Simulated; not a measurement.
Relaxation path: VRu

DFT, r2SCAN, PAW with the program's default frozen-core files, scalar-relativistic; a Γ-centred 14×14×13 k mesh, Fermi–Dirac smearing of 0.05 eV, spin-polarised from start moments V1 1.5 μB. The run relaxes cell and atoms at a target pressure of 0 GPa.

Command: `dft run input.yaml --threads 1 --pin off --max-ram 2048MiB --backend cpu --events-out ev --progress --plain --runs-dir out` It took 4 min on 1 thread of Arm Neoverse V1, with other jobs on the host, peak memory 0.61 GiB.

PAW: frozen-core files, cutoff 500 eV; forces are relaxed below 0.005 eV/Å.

Each step lists its free energy a cell above the last geometry, the pressure, the cell vectors (Å), and Cartesian positions (Å) with forces (eV/Å).

The first step:

```
step 1  dF = 35.50 meV  P = -1.44 GPa
  cell 2.9440 0.0000 0.0000  0.0000 2.9440 0.0000  0.0000 0.0000 3.1260
  V 1.4720 1.4720 1.5630   0.0000 0.0000 0.0000
  Ru 0.0000 0.0000 0.0000   0.0000 0.0000 0.0000
```

Other magnetic orders may lie lower. The PAW files were made under PBE.

The symmetry of the start is kept and no stability test is made, so the end need not be the stable phase.

Q: Where does the relaxation end, and by which steps?

A: After 4 geometries, with conventional a, b, c = 2.997, 2.997, 2.997 Å, at 13.453 Å³/atom (-0.69 % against the start) in space group Pm-3m, with a shortest distance of 2.595 Å and a cell moment of 0.81 μB. The further steps:
```
step 2  dF = 1.39 meV  P = 0.64 GPa
  cell 3.0041 0.0000 0.0000  0.0000 3.0041 0.0000  0.0000 0.0000 2.9736
  V 1.5021 1.5021 1.4868   0.0000 0.0000 0.0000
  Ru 0.0000 0.0000 0.0000   0.0000 0.0000 0.0000
step 3  dF = 0.17 meV  P = -0.25 GPa
  cell 2.9936 0.0000 0.0000  0.0000 2.9936 0.0000  0.0000 0.0000 3.0054
  V 1.4968 1.4968 1.5027   0.0000 0.0000 0.0000
  Ru 0.0000 0.0000 0.0000   0.0000 0.0000 0.0000
step 4  dF = 0.00 meV  P = -0.01 GPa
  cell 2.9960 0.0000 0.0000  0.0000 2.9960 0.0000  0.0000 0.0000 2.9976
  V 1.4980 1.4980 1.4988   0.0000 0.0000 0.0000
  Ru 0.0000 0.0000 0.0000   0.0000 0.0000 0.0000
step 5  dF = 0.00 meV  P = -0.01 GPa  (same geometry on a basis chosen anew; earlier energies don't compare to the last digit)
  cell 2.9960 0.0000 0.0000  0.0000 2.9960 0.0000  0.0000 0.0000 2.9976
  V 1.4980 1.4980 1.4988   0.0000 0.0000 0.0000
  Ru 0.0000 0.0000 0.0000   0.0000 0.0000 0.0000
```
